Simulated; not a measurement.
## Li2O: what 6 defects on Li sites do to their neighbours

Host: Li2O (antifluorite type, Fm-3m), a cell from the COD. Each run holds one defect in a supercell and relaxes the ions at the host's lattice; DFT with the program (plane waves and PAW, scalar-relativistic, PBE). Charged cells have a uniform background.

(1) Which defects push their neighbours away, and which pull them in?

Answers

(1) 

| defect | cell charge | atoms in the cell | neighbours in the host (Å) | after relaxing (Å) | change (%) | gap on the mesh (eV) |
| --- | --- | --- | --- | --- | --- | --- |
| vacancy | -1 | 23 | 4 O at 2.00 | 2.08 | +4.2 | 5.1 |
| Na for Li | 0 | 24 | 4 O at 2.00 | 2.10 | +5.4 | 5.0 |
| Mg for Li | +1 | 24 | 4 O at 2.00 | 1.98 | -0.9 | 5.1 |
| Cu for Li | 0 | 24 | 4 O at 2.00 | 2.08 | +4.1 | 2.8 |
| Cd for Li | +1 | 24 | 4 O at 2.00 | 2.13 | +6.6 | 3.9 |
| Cs for Li | 0 | 24 | 4 O at 2.00 | 2.30 | +15.3 | 3.8 |

The neighbours move outwards for vacancy (-1), Na for Li, Cu for Li, Cd for Li (+1) and Cs for Li. They move inwards for Mg for Li (+1). The widest shell is that of Cs for Li (+15.3 %), the tightest that of Mg for Li (+1) (-0.9 %). Over the substituted atoms the rank correlation of the mean distance with the covalent radius of the new atom is 0.80; the charge of the cells differs too.

The perfect cells hold 24 atoms, so the defects feel their images. The calculated pressure of the neutral cells reaches 21 GPa. The atoms started on their sites, so minima off the site may be missed. Runs in which the defect rebuilt its surroundings (a neighbour moved by more than 0.75 Å, or the shell split) are left out, so the table shows the tamer cases.

Run times: 6 timed runs behind this (inputs of 23 to 24 atoms) took 36 to 48 s of wall time each (median 43 s), on one thread of Arm Neoverse V1 or Intel Xeon 6975P-C (Granite Rapids). Launch command of the longest: `dft run input.yaml --threads 1 --pin off --max-ram 2560MiB --backend cpu --events-out ev --progress --plain --runs-dir out`. The machines were shared, and the program was a development build.
